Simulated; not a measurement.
# InSb: a sublattice moved along a line

These are results of an electronic-structure code, DFT PBEsol, scalar-relativistic, plane waves, PAW, not measurements. Cutoff 420 eV, Γ-centred 10×10×10 k-points, Gaussian smearing of 0.15 eV. The mesh is coarse. No spin polarisation. Energies are free energies at this smearing, counted from the undisturbed cell; pressure is positive in compression.

Reference structure (as given, not relaxed at this level; it stands at -2.9 GPa; this form isn't the usual structure):

```
CELL_PARAMETERS angstrom
-2.92654 3.07944 1.58040
2.92654 -3.07944 1.58040
2.92654 3.07944 -1.58040
ATOMIC_POSITIONS crystal
In 0.59766 0.09766 0.50000
Sb 0.15151 0.15151 0.00000
```

Every Sb atom is moved by x along the Cartesian unit vector (0.000, -0.998, -0.055); the cell and all other atoms stay fixed. The cell is metallic on the mesh throughout.

| x (Å) | ΔE (meV/cell) | force along x on the moved atoms (eV/Å) | pressure (GPa) |
| --- | --- | --- | --- |
| -0.5000 | 487.8 | 2.61 | 2.1 |
| -0.3750 | 233.9 | 1.53 | -0.3 |
| -0.2500 | 91.1 | 0.81 | -1.8 |
| -0.1250 | 20.8 | 0.34 | -2.7 |
| 0.0000 | 0.0 | 0.00 | -2.9 |
| 0.1250 | 21.2 | -0.35 | -2.7 |
| 0.2500 | 92.6 | -0.83 | -1.8 |
| 0.3750 | 238.2 | -1.56 | -0.3 |
| 0.4375 | 350.6 | -2.06 | 0.8 |
| 0.5000 | 497.9 | -2.67 | 2.1 |

Cost: 10 runs of about 7.6 core-minutes in all, on Intel Xeon Processor @ 2.50GHz (Skylake/Cascade Lake) (shared hosts).